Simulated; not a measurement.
## ScPt under changes of volume

One of the cells (17.483 Å³/atom); the others are scaled copies at fixed shape and fractional positions:

```
Pt Sc
1.0
     3.27000    0.00000    0.00000
     0.00000    3.27000    0.00000
     0.00000    0.00000    3.27000
Pt Sc
1 1
Direct
  0.00000 0.00000 0.00000
  0.50000 0.50000 0.50000
```

- Program: an electronic-structure code
- Functional: PBE
- Potentials or basis: built-in PAW
- Cutoff: 420 eV (not typed: the program's choice for these potentials)
- k mesh: 8 × 8 × 8
- Occupations: fermi-dirac, width 0.05 eV
- Spin: no spin polarisation

| volume (Å³/atom) | energy over the lowest point (meV/atom) | pressure (GPa) |
| --- | --- | --- |
| 16.434 | 68.01 | 15.1 |
| 16.784 | ? | ? |
| 17.133 | 19.17 | 7.6 |
| 17.483 | 6.23 | 4.3 |
| 17.833 | 0.05 | 1.4 |
| 18.182 | 0.00 | -1.3 |
| 18.532 | 5.48 | -3.7 |

**Question.** What does the run at 16.784 Å³/atom give?

**Answer.** Energy over the lowest point 39.51 meV/atom; pressure 11.1 GPa.

Worked out: A Birch-Murnaghan fit of order 3 (a polynomial in V^(-2/3)) to the other rows has its minimum at 18.01 Å³/atom with B0 = V·E''(V) = 137 GPa and B' = 4.0. It gives 39.46 meV/atom at 16.784 Å³/atom, against the run's 39.51, and -dE/dV = 11.1 GPa, against 11.1.

Energies are extrapolated to zero smearing.

Timing: 7 timed runs behind this (PBE single point; inputs of 2 atoms) took 1.1 to 1.4 s of wall time each (median 1.1 s), on 2 threads of Intel Xeon at 2.7 GHz. Launch command: `dft run input.yaml --threads 2 --pin off --max-ram 5120MiB --backend cpu --events-out ev --progress --plain --runs-dir out`. The hosts were shared with other jobs. The program was a development build.
